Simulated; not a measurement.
Runs of the program on HfB2. It takes space group P6/mmm (No. 191, hexagonal). Conventional cell: a = 3.140 Å, b = 3.140 Å, c = 3.480 Å, α = 90.00°, β = 90.00°, γ = 120.00°. Around Hf (site symmetry 6/mmm) lie 12 B at 2.51 Å. B (site symmetry -6m2) is surrounded by 3 B at 1.81 Å.

```csv
task,level,potentials or basis,spin,cell,k mesh,cutoff (eV),smearing,basis error allowed,mesh quality,gap on the mesh (eV),pressure (GPa),moment (μB),V0 of scaled cells (Å³/atom),B0 (GPa)
single point,PBE,"all-electron LAPW, scalar-relativistic",off,as given,10 × 10 × 8,287,fermi-dirac 0.05 eV,0.001 eV/atom,not flagged,none,1.5,-,-,-
projected density of states,PBEsol,"all-electron LAPW, inner shells corrected to Dirac's equation","non-collinear, ferromagnetic start",as given,8 × 8 × 6,287,fermi-dirac 0.1 eV,0.001 eV/atom,coarse,-,-4.2,0.00,-,-
equation of state,LDA,"all-electron LAPW, scalar-relativistic",off,as given,10 × 10 × 8,-,fermi-dirac 0.05 eV,0.002 eV/atom,not flagged,-,-,-,(c),275
equation of state,PBE,"all-electron LAPW, scalar-relativistic",off,as given,10 × 10 × 8,-,fermi-dirac 0.05 eV,0.001 eV/atom,not flagged,-,-,-,9.96,(b)
single point,PBE,"all-electron LAPW, scalar-relativistic",off,as given,7 × 7 × 6,260,fermi-dirac 0.03 eV,0.002 eV/atom,coarse,none,1.5,-,-,-
atomic charges,revPBE-LDA,"all-electron LAPW, scalar-relativistic","non-collinear, ferromagnetic start",as given,8 × 8 × 6,261,fermi-dirac 0.025 eV,0.002 eV/atom,coarse,none,13.5,0.00,-,-
single point,PBE,"all-electron LAPW, scalar-relativistic",off,as given,5 × 5 × 4,245,fermi-dirac 0.02 eV,0.003 eV/atom,coarse,none,(a),-,-,-
equation of state,r2SCAN,"all-electron LAPW, scalar-relativistic",off,as given,10 × 10 × 8,-,fermi-dirac 0.05 eV,0.002 eV/atom,not flagged,-,-,-,9.88,258
relaxation of cell and atoms,rPW86-PBE+D4,"all-electron LAPW, scalar-relativistic",off,relaxed,10 × 10 × 8,-,fermi-dirac 0.025 eV,0.002 eV/atom,not flagged,-,0.0,-,-,-
single point,PBE,"all-electron LAPW, scalar-relativistic",off,as given,4 × 4 × 3,245,fermi-dirac 0.04 eV,0.003 eV/atom,coarse,none,1.7,-,-,-
```

Fill in the values left out.

(a) 1.6; (b) 250; (c) 9.52.

Caveats: some runs use coarse meshes; the k mesh is thin for a metal, which can move the energy by tens of meV per atom (some runs); the cell was scaled at fixed shape and fractional positions, which overstates the stiffness of a crystal with free parameters, most of all of layers and chains (some runs).

A k mesh can miss the band edges, and the runs leave out spin-orbit coupling on Hf.

A gap of «none» marks a metal or a gap under the smearing width.

Not every run made on this cell is shown here.

Timing: 10 timed runs behind this (inputs of 3 atoms) needed 1.6 to 67 s of wall time each (median 29 s), on 2 threads of various Arm Neoverse and Intel Xeon processors. Among them: PBE single point (4 runs), 1.6 to 5.5 s each; rPW86-PBE+D4 cell relaxation, 21 s; PBE equation of state, 37 s; LDA equation of state, 51 s; r2SCAN equation of state, 55 s. Launch command of the longest: `dft run input.yaml --threads 2 --pin off --max-ram 6144MiB --backend cpu --events-out ev --progress --plain --runs-dir out`. This isn't a like-for-like benchmark. The hosts were shared, and the program was a development build.
